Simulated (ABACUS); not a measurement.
Crystal: NbRu.

```
Ru Nb
1.0
     3.18400    0.00000    0.00000
     0.00000    3.18400    0.00000
     0.00000    0.00000    3.18400
Ru Nb
1 1
Direct
  0.50000 0.50000 0.50000
  0.00000 0.00000 0.00000
```

| Quantity | Value |
| --- | --- |
| Program | ABACUS 3.10.1 |
| Task | single point |
| Functional | PBE |
| Potentials or basis | PseudoDojo NC SR 0.4.1 PBE standard |
| Cutoff | 1143 eV |
| Density cutoff | 4572 eV |
| Basis | plane waves |
| k mesh | 8 × 8 × 8 |
| Occupations | fermi-dirac, width 0.05 eV |
| Spin | no spin polarisation |

On this cell: pressure -1.7 GPa; largest force zero by symmetry; band gap on the k mesh none (metal or under the smearing width).

The same run follows on a disturbed copy (atoms moved at random, drawn with an rms of 0.05 Å):

```
Ru Nb
1.0
     3.18400    0.00000    0.00000
     0.00000    3.18400    0.00000
     0.00000    0.00000    3.18400
Ru Nb
1 1
Direct
  0.50359 0.50824 0.50945
  0.00849 0.99990 0.00095
```

Problem. What does the disturbed cell give?

Solution. The energy (extrapolated to zero smearing) moves by +0.8 meV/atom; pressure -1.6 GPa; largest force 0.087 eV/Å; band gap on the k mesh none (metal or under the smearing width).

Forces on the atoms (eV/Å):
```
Ru   0.033 -0.056 -0.058
Nb  -0.033  0.056  0.058
```

Time and hardware: of two timed runs behind this (PBE single point; inputs of 2 atoms), the shorter took 13 s of wall time and the longer 52 s, on 4 MPI ranks of Intel Xeon Platinum 8375C (Ice Lake). Launch command: `OMP_NUM_THREADS=1 mpirun -np 4 abacus > log`. The hosts were shared, so the times are rough.
